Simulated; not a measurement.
This script drives the Python package of the program (0.2.0).

The script, `mgcd.py`:
```python
"""Functional comparison for MgCd (totals differ with the potentials too)."""

import argparse
import csv
import warnings

import dft

parser = argparse.ArgumentParser(description="Functional comparison for MgCd (totals differ with the potentials too).")
parser.add_argument("--kmesh", type=int, nargs=3, default=[12, 12, 12], help="k-point sampling")
parser.add_argument("--sigma", type=float, default=0.1, help="smearing width (eV)")
parser.add_argument("--scf-tol", type=float, default=1e-09, help="SCF tolerance (eV)")
args = parser.parse_args()


def main() -> None:
    warnings.simplefilter("ignore", dft.DeckWarning)

    lattice = dft.Lattice.of(
        [1.61247, 0.93096, 4.8171],
        [-1.61247, 0.93096, 4.8171],
        [0.0, -1.86192, 4.8171],
    )
    sites = [
        ("Mg", [0.5, 0.5, 0.5]),
        ("Cd", [0.0, 0.0, 0.0]),
    ]
    cell = dft.Crystal(lattice=lattice)
    for symbol, position in sites:
        cell = cell.atom(symbol, position)

    base = (
        cell.calculation()
        .pseudopotentials("paw", paw={"folder": "soft_1"})
        .kpoints(mesh=args.kmesh)
        .occupations(dft.OccupationsMethod.GAUSSIAN, width=args.sigma)
        .scf(tolerance=args.scf_tol)
    )

    rows = []
    for value in ["pbesol", "lda", "blyp"]:
        rep = base.functional(value).run().report
        rows.append((value, rep["free_energy_ev"] / len(rep["lattice"]["sites"]), rep["n_iterations"], rep["n_kpoints"]))

    with open("xc.csv", "w", newline="") as handle:
        writer = csv.writer(handle)
        writer.writerow(["functional", "F/atom (eV)", "iterations", "k-points"])
        writer.writerows([round(v, 5) if isinstance(v, float) else v for v in row] for row in rows)
    print(open("xc.csv").read())


if __name__ == "__main__":
    main()
```

It is started by `python mgcd.py`. How long does it take on 1 thread of Intel(R) Xeon(R) Processor @ 2.30GHz, with other jobs on the host, and how much memory does it need?

It took about 20 s, with a peak of 0.57 GiB, for 3 runs of the engine.

```console
$ python mgcd.py
functional,F/atom (eV),iterations,k-points
pbesol,-5048.1545,10,189
lda,-5009.83451,10,189
blyp,-5098.50351,10,189
```

What to keep in mind:
- BLYP can be off by several per cent in the lattices of metals, and by several GPa in the pressure at a fixed cell.
- The PAW files read here were made with PBE, not with each functional that runs on them.
- The structure comes from a database of computed cells and needn't be a stable or known phase.
- Total energies of different functionals can't be compared; pressures, moments and gaps at this one structure can.
- The script silences the warnings on its input, which a real study should read.
